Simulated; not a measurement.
Geometry optimisation: input, command and trajectory.

```yaml
crystal:
  lattice:
    - [1.5152613593, 0.8748365537, 5.3047864578]
    - [-1.5152613593, 0.8748365537, 5.3047864578]
    - [0.0, -1.7496731074, 5.3047864578]
  atoms:
    - { symbol: Na, position: [0.5, 0.5, 0.5] }
    - { symbol: Ni, position: [0.0, 0.0, 0.0], spin: 1.56 }
    - { symbol: O, position: [0.2674232168, 0.2674232168, 0.2674232168], spin: -0.24 }
    - { symbol: O, position: [0.7325767832, 0.7325767832, 0.7325767832], spin: -0.24 }
basis:
  ecutwfc: 420
kpoints:
  mp_grid: { grid: [18, 18, 18] }
hamiltonian:
  xc: pbe
  hubbard: { sites: [{ species: Ni, l: d, u_eff: 6.2 }] }
scf:
  occupations: { method: gaussian, width: 0.1 }
output:
  forces: true
  stress: true
  eigenvalues: true
  populations: true
magnetization:
  spin_polarized: true
relax:
  adjacent_minimum: "off"
  f_tol: 0.005
  max_steps: 80
  cell: { stress_tol: 0.05 }
```

```bash
dft run input.yaml --threads 1 --pin off --max-ram 2560MiB --backend cpu --events-out ev --progress --plain --runs-dir out
```

Method: DFT PBE+U, scalar-relativistic, plane waves, PAW.

Of 4 frames 3 are shown, positions in Å and forces in eV/Å; the SCF threshold varies from step to step. Steps run on the plane waves of an earlier cell, with a Pulay correction in the pressure. The basis is chosen afresh for the last frame, the zero of the energies, and at times for earlier ones too; energy and pressure step there, also at an unchanged geometry.

```xyz
4
Lattice="1.5153 0.8748 5.3048 -1.5153 0.8748 5.3048 0.0000 -1.7497 5.3048" Properties=species:S:1:pos:R:3:forces:R:3 pbc="T T T" step=1 free_energy_over_end_meV_per_atom=0.06 pressure_GPa=0.01
Na    0.0000    0.0000    7.9572    0.0000    0.0000    0.0000
Ni    0.0000    0.0000    0.0000    0.0000    0.0000    0.0000
O     0.0000    0.0000    4.2559    0.0000    0.0000    0.0101
O     0.0000    0.0000   11.6585    0.0000    0.0000   -0.0101
4
Lattice="1.5138 0.8740 5.3169 -1.5138 0.8740 5.3169 0.0000 -1.7480 5.3169" Properties=species:S:1:pos:R:3:forces:R:3 pbc="T T T" step=2 free_energy_over_end_meV_per_atom=0.03 pressure_GPa=0.00
Na    0.0000    0.0000    7.9754    0.0000    0.0000    0.0000
Ni    0.0000    0.0000    0.0000    0.0000    0.0000    0.0000
O     0.0000    0.0000    4.2659    0.0000    0.0000    0.0107
O     0.0000    0.0000   11.6848    0.0000    0.0000   -0.0107
4
Lattice="1.5137 0.8739 5.3199 -1.5137 0.8739 5.3199 0.0000 -1.7479 5.3199" Properties=species:S:1:pos:R:3:forces:R:3 pbc="T T T" step=4 free_energy_over_end_meV_per_atom=0.00 pressure_GPa=0.00
Na    0.0000    0.0000    7.9798    0.0000    0.0000    0.0000
Ni    0.0000    0.0000    0.0000    0.0000    0.0000    0.0000
O     0.0000    0.0000    4.2691    0.0000    0.0000    0.0026
O     0.0000    0.0000   11.6905    0.0000    0.0000   -0.0026
```

The run took 6.6 min on 1 thread of Arm Neoverse V1 (shared host), peak memory 1.6 GiB.

The state reached may not be the lowest one. The cell holds one magnetic atom, so it can only be ferromagnetic; an antiferromagnetic order may lie lower.